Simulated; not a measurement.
# CaWO4: properties at the relaxed cell

One table from this session's results is given with a row withheld; the runs are named, their logs left out.

Method: DFT PBE, scalar-relativistic, plane waves, PAW.

## The system as given

The structure is tetragonal, space group I4_1/a (No. 88). The conventional cell has a = 5.304 Å, b = 5.304 Å, c = 11.522 Å, α = 90.00°, β = 90.00°, γ = 90.00°. Around Ca (site symmetry -4) lie 8 O at 2.47 to 2.51 Å. Around W (site symmetry -4) lie 4 O at 1.80 Å. Around O (site symmetry 1) lie 1 W at 1.80 Å and 2 Ca at 2.47 to 2.51 Å.

Coordinates:

```cif
data_structure
_symmetry_space_group_name_H-M 'P 1'
_symmetry_Int_Tables_number 1
_cell_length_a 6.8745
_cell_length_b 6.8745
_cell_length_c 6.8745
_cell_angle_alpha 134.614
_cell_angle_beta 134.614
_cell_angle_gamma 66.131
_cell_volume 162.09
loop_
_atom_site_label
_atom_site_type_symbol
_atom_site_fract_x
_atom_site_fract_y
_atom_site_fract_z
_atom_site_occupancy
Ca1 Ca 0.75000 0.25000 0.50000 1
Ca2 Ca 0.00000 0.00000 0.00000 1
W1 W 0.25000 0.75000 0.50000 1
W2 W 0.50000 0.50000 0.00000 1
O1 O 0.09276 0.98434 0.40673 1
O2 O 0.73434 0.82761 0.39158 1
O3 O 0.57761 0.68603 0.59327 1
O4 O 0.43603 0.34276 0.60842 1
O5 O 0.65724 0.26566 0.09327 1
O6 O 0.01566 0.42239 0.10842 1
O7 O 0.17239 0.56397 0.90673 1
O8 O 0.31397 0.90724 0.89158 1
```

This cell was relaxed beforehand with the same method: volume 13.51 Å³/atom, gap on the mesh 4.12 eV.

The first run:

File input.yaml:

```yaml
crystal:
  lattice:
    - [-2.6253338954, 2.6253338954, 5.7029516545]
    - [2.6253338954, -2.6253338954, 5.7029516545]
    - [2.6253338954, 2.6253338954, -5.7029516545]
  atoms:
    - { symbol: Ca, position: [0.75, 0.25, 0.5] }
    - { symbol: Ca, position: [0.0, 0.0, 0.0] }
    - { symbol: W, position: [0.25, 0.75, 0.5] }
    - { symbol: W, position: [0.5, 0.5, 0.0] }
    - { symbol: O, position: [0.0927622432, 0.9843397255, 0.406727347] }
    - { symbol: O, position: [0.7343397255, 0.8276123785, 0.3915774823] }
    - { symbol: O, position: [0.5776123785, 0.6860348962, 0.593272653] }
    - { symbol: O, position: [0.4360348962, 0.3427622432, 0.6084225177] }
    - { symbol: O, position: [0.6572377568, 0.2656602745, 0.093272653] }
    - { symbol: O, position: [0.0156602745, 0.4223876215, 0.1084225177] }
    - { symbol: O, position: [0.1723876215, 0.5639651038, 0.906727347] }
    - { symbol: O, position: [0.3139651038, 0.9072377568, 0.8915774823] }
basis:
  ecutwfc: 420
kpoints:
  mp_grid: { grid: [6, 6, 6] }
hamiltonian:
  xc: pbe
scf:
  occupations: { method: gaussian, width: 0.02 }
output:
  forces: true
  stress: true
  eigenvalues: true
relax:
  adjacent_minimum: "off"
  f_tol: 0.01
  max_steps: 30
  cell: { stress_tol: 0.1, fix: [volume] }
```

On the command line:

```
$ dft run input.yaml --threads 4 --pin off --max-ram 10240MiB --backend cpu --events-out ev --progress --plain --runs-dir out
```

Among the steps run: Point at V/V0 = 0.97; Point at V/V0 = 1.03; Point at V/V0 = 0.94; Point at V/V0 = 1.06; Volume × 0.91; The cell scaled to 1.10 of its volume; The cell scaled to 0.88 of its volume.

One of the session's tables, all rows but one given; the rest of the session is left out.

It belongs to the step «Fit of the equation of state». 

```
volume (Å³/atom)  energy above the lowest point (meV/atom)  pressure (GPa)  gap on the mesh (eV)
          11.887                                      56.1           12.49                  4.06
          12.292                                      29.7            8.54                  4.07
          12.697                                         ?               ?                     ?
          13.102                                       3.0            2.39                  4.10
          13.508                                       0.0            0.02                  4.12
          13.913                                       2.5           -1.96                  4.14
          14.318                                       9.6           -3.62                  4.16
          14.858                                      24.9           -5.40                  4.19
```

Estimate the missing values for volume (Å³/atom) = 12.697.

Worked estimate for «energy above the lowest point (meV/atom)». A straight line through the neighbours (12.292, 29.7) and (13.102, 3.0) gives 29.7 + (3.0 − 29.7) × (12.697 − 12.292) / (13.102 − 12.292) = 16.4; a parabola fitted to 4 rows on both sides gives 12.5.

The run gave: energy above the lowest point (meV/atom): 12.4; pressure (GPa): 5.20; gap on the mesh (eV): 4.09. In «energy above the lowest point (meV/atom)» the line misses by +4.0 and the parabola by +0.1.

Wall-clock times with 12 atoms in the input, where recorded: PBE fixed-volume relaxation (7 runs), 24 to 34 s each; PBE cell relaxation, 33 s. They ran on 4 threads of Arm Neoverse V1. The times give a sense of scale, and aren't a controlled comparison. The hosts were shared, so the times are rough. The program was a development build.
